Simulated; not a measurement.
A series in volume per atom on ScPt

Periodic Kohn-Sham DFT of a crystal at fixed atoms; pressure and stress are positive in compression; the energy is the free energy less that of spherical unpolarised free atoms; site moments are those in the method's own spheres, positive along +z. The results are calculated, by an electronic-structure code.

Cell of the first row (space group Pm-3m, No. 221):
```
CELL_PARAMETERS angstrom
3.21460 0.00000 0.00000
0.00000 3.21460 0.00000
0.00000 0.00000 3.21460
ATOMIC_POSITIONS crystal
Sc 0.50000 0.50000 0.50000
Pt 0.00000 0.00000 0.00000
```

Settings of every row: method all-electron LAPW; functional PBE; relativity scalar; k mesh 10x10x10; filling fermi-dirac; smearing width 0.05 eV; basis error target 0.25 meV/atom; nucleus gaussian.

Atom start moment: 0 on all atoms.

Limits: no spin-orbit coupling on heavy atoms.

| row | volume per atom (Å³) | pressure (GPa) | energy less free atoms (eV/atom) |
| --- | --- | --- | --- |
| 1 | 16.609 | ? | ? |
| 2 | 17.046 | 8.869 | -6.5183 |
| 3 | 17.483 | 4.694 | -6.5367 |
| 4 | 17.92 | 1.021 | -6.5444 |
| 5 | 18.357 | -2.205 | -6.5426 |

Question: what pressure and energy less free atoms should row 1 give?

Worked fit of pressure. Take u = (V_r/V)^(2/3) − 1 with V_r = 17.702 Å³ an atom, which is twice the finite (Eulerian) strain; such expansions in the strain, on which the Birch-Murnaghan equation of state is built, carry the rest volume and the bulk modulus. The shown rows have u = 0.02549, 0.00833, -0.00813, -0.02393. Least squares give pressure = 2.7949 + 223.14 × u + 593.99 × u² GPa; a straight line predicts inner rows, each left out in turn, worse (root mean square 0.23 against 0.0021 GPa). The rows lie off it by 0.000, -0.001, 0.001, 0.000. The pressure vanishes at u = -0.0130, or V = 18.05 Å³ an atom, and there the bulk modulus at fixed shape and fractions is B = −V dP/dV = (2/3)(1 + u) dP/du = 137 GPa. The withheld row has u = 0.0434, so the fit gives 2.7949 + 223.14 × (0.0434) + 593.99 × (0.0434)² = 13.598 GPa.

The calculation gave 13.61 GPa. The fit lies 0.012 GPa (0.076 % of the column's range) below it; its largest miss of a shown row is 0.001 GPa. This row lies beyond the range of the fit.

Worked fit of energy less free atoms. Take u = (V_r/V)^(2/3) − 1 with V_r = 17.702 Å³ an atom, which is twice the finite (Eulerian) strain; such expansions in the strain, on which the Birch-Murnaghan equation of state is built, carry the rest volume and the bulk modulus. The shown rows have u = 0.02549, 0.00833, -0.00813, -0.02393. Least squares give energy less free atoms = −6.54182 + 0.4637 × u + 18.004 × u² eV/atom; a straight line predicts inner rows, each left out in turn, worse (root mean square 0.007 against 9.6e-06 eV/atom). All shown rows lie on it to the printed digit. Its lowest point lies at u = -0.0129, or V = 18.05 Å³ an atom, and the curvature there gives the bulk modulus at fixed shape and fractions, B = (4/9)(1 + u)² E″(u)/V = 138 GPa. The withheld row has u = 0.0434, so the fit gives −6.54182 + 0.4637 × (0.0434) + 18.004 × (0.0434)² = -6.4878 eV/atom.

The calculation gave -6.4878 eV/atom. The fit meets it to the printed digit. This row lies beyond the range of the fit.

Timing: 5 timed runs behind this (inputs of 2 atoms) took 26 to 39 s of wall time each (median 27 s), on one thread (processor not recorded). The program was a development build.
